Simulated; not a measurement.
In2O3: moving In off its site

In2O3, R-3c, a = 5.508 Å, c = 14.560 Å. This isn't the usual stable structure of the compound. The program: r2SCAN, PAW, 500 eV, Γ-centred 6×6×6 mesh on 10 atoms, Gaussian smearing 0.05 eV; no spin polarisation.

```
In O
1.0
     2.75394    1.58999    4.85342
    -2.75394    1.58999    4.85342
     0.00000   -3.17997    4.85342
In O
4 6
Cartesian
  0.0000 0.0000 5.1990
  0.0000 0.0000 2.0811
  0.0000 0.0000 9.3612
  0.0000 0.0000 12.4792
  -1.1204 1.5900 8.4935
  -0.8167 -1.7653 8.4935
  1.9372 0.1753 8.4935
  1.1204 -1.5900 6.0668
  0.8167 1.7653 6.0668
  -1.9372 -0.1753 6.0668
```

Atom 1 (In) moves by x along the unit vector (0.000, 0.000, -1.000), with its periodic images; all else is held. y is the free energy of the cell over the start, F the force along the path summed over the moved atoms.

| x (Å) | y (meV) | F (eV/Å) |
| --- | --- | --- |
| -0.200 | 222.6 | 2.03 |
| -0.150 | ? | ? |
| -0.100 | 60.6 | 1.16 |
| -0.050 | 15.8 | 0.62 |
| 0.000 | 0.0 | 0.00 |
| 0.050 | 16.9 | -0.69 |
| 0.100 | 70.3 | -1.46 |
| 0.150 | 163.9 | -2.30 |
| 0.175 | 227.0 | -2.75 |
| 0.200 | 301.6 | -3.22 |

Task: Fit y = c2 x² + c3 x³ + c4 x⁴ to the energies of the other rows, give the force constant, and predict energy and force of the missing row.

Result: Least squares on the rows shown. y = 6538.3 x² + 4934.5 x³ + 350.70 x⁴. The force constant is 2 c2 = 13.1 eV/Å² (for all images moving together, not for a lone atom). The force −dy/dx at the missing row is 1.63 eV/Å (computed 1.63). At x = -0.150 the fit asked for gives 130.6 meV. The run gave 130.8 meV, so the fit is 0.2 meV too low, a small miss on the scale of the series.

Cost: 10 runs of about 5.3 core-minutes in all, on Intel Xeon Platinum 8488C (Sapphire Rapids) (shared hosts).